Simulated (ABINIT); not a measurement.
Runs of ABINIT 10.8.3 (patched build) on BiTe3. Symmetry: R3m, No. 160, trigonal system. Conventional cell: a = 4.317 Å, b = 4.317 Å, c = 24.875 Å, α = 90.00°, β = 90.00°, γ = 120.00°. Bi (site symmetry 3m) has 6 Te at 3.18 to 3.22 Å as nearest neighbours. Around Te (site symmetry 3m) lie 3 Bi at 3.18 Å and 3 Te at 3.27 Å. Te (site symmetry 3m) is surrounded by 3 Bi at 3.22 Å and 3 Te at 3.30 Å. Te (site symmetry 3m) is surrounded by 6 Te at 3.27 to 3.30 Å. The cell comes from a database or a generator and needn't be the stable form of this composition.

```tsv
task	level	potentials or basis	cell	cutoff (eV)	fine-grid cutoff	gap on the mesh (eV)	pressure (GPa)	largest force (eV/Å)
band structure	PBEsol	JTH PAW PBE v2.0	as given	599	1197.3 eV	none	-2.5	0.08
single point	PBEsol	JTH PAW PBE v2.0	atoms moved at random, drawn with an rms of 0.05 Å	599	1197.3 eV	none	-2.4	0.21
single point	PBEsol	JTH PAW PBE v2.0	as given	599	1197.3 eV	none	-2.5	0.08
band structure	LDA	JTH PAW LDA v2.0	as given	816	1414.99 eV	none	-3.6	(a)
```

Alike in all rows: no spin polarisation; k mesh 7 × 7 × 7; smearing fermi-dirac 0.05 eV.

Fill in the values left out.

(a) 0.12.

Caveats: spin-orbit coupling is left out, which moves the levels of the heavy elements; the PAW data sets were made with another functional, which shifts forces and pressure a little (some runs).

A k mesh can miss the band edges, and the runs leave out spin-orbit coupling on Bi, Te.

A gap of «none» marks a metal or a gap under the smearing width.

Wall-clock times with 4 atoms in the input: PBEsol band structure, 3.4 min; PBEsol single point (2 runs), 2.7 to 9.5 min each; LDA band structure, 6.6 min. They ran on 4 MPI ranks of Arm Neoverse V1. Launch command: `mpirun --bind-to none -np 4 abinit run.abi > log 2>&1`. This isn't a like-for-like benchmark. The hosts were shared with other jobs.
